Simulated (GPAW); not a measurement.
Runs of GPAW 26.7.0 on TiW. The structure is orthorhombic, space group Cmmm (No. 65). The conventional cell has a = 3.187 Å, b = 4.509 Å, c = 4.468 Å, α = 90.00°, β = 90.00°, γ = 90.00°. W (site symmetry mmm) has 4 Ti at 2.74 Å and 4 W at 2.76 Å as nearest neighbours. Around Ti (site symmetry mmm) lie 4 W at 2.74 Å and 4 Ti at 2.76 Å. The cell comes from a database or a generator and needn't be the stable form of this composition.

```tsv
level	gap on the mesh (eV)	pressure (GPa)	relaxed volume (Å³/atom)
PBEsol	none	-0.1	15.64
PBEsol+D3	none	0.0	(a)
PBEsol+D3(BJ)	none	0.0	(b)
PBEsol+D3(BJ)+ATM	none	0.0	15.18
PBEsol+D4	none	0.0	15.44
```

Alike in all rows: task relaxation of cell and atoms; potentials or basis PAW data sets generated in the run's folder for this functional, pw; no spin polarisation; cell relaxed; k mesh 7 × 7 × 5; cutoff (eV) 600; smearing fermi-dirac 0.05 eV.

Task: Fill in the values left out.

Result: (a) 15.20; (b) 15.07.

Caveats: the real-space grid changes only in steps as the cell moves; pairwise dispersion overbinds metals, which lowers pressure and volume (some runs).

A k mesh can miss the band edges, and the runs leave out spin-orbit coupling on W.

A gap of «none» marks a metal or a gap under the smearing width.

Not every run made on this cell is shown here.

Time and hardware: 5 timed runs behind this (inputs of 2 atoms) needed 88 s to 2.2 min of wall time each (median 2.1 min), on one thread of Arm Neoverse V2. For example: PBEsol cell relaxation, 88 s; PBEsol+D4 cell relaxation, 2 min; PBEsol+D3 cell relaxation, 2.1 min; PBEsol+D3(BJ) cell relaxation, 2.1 min. Each time covers all that its run computed. The hosts were shared with other jobs.
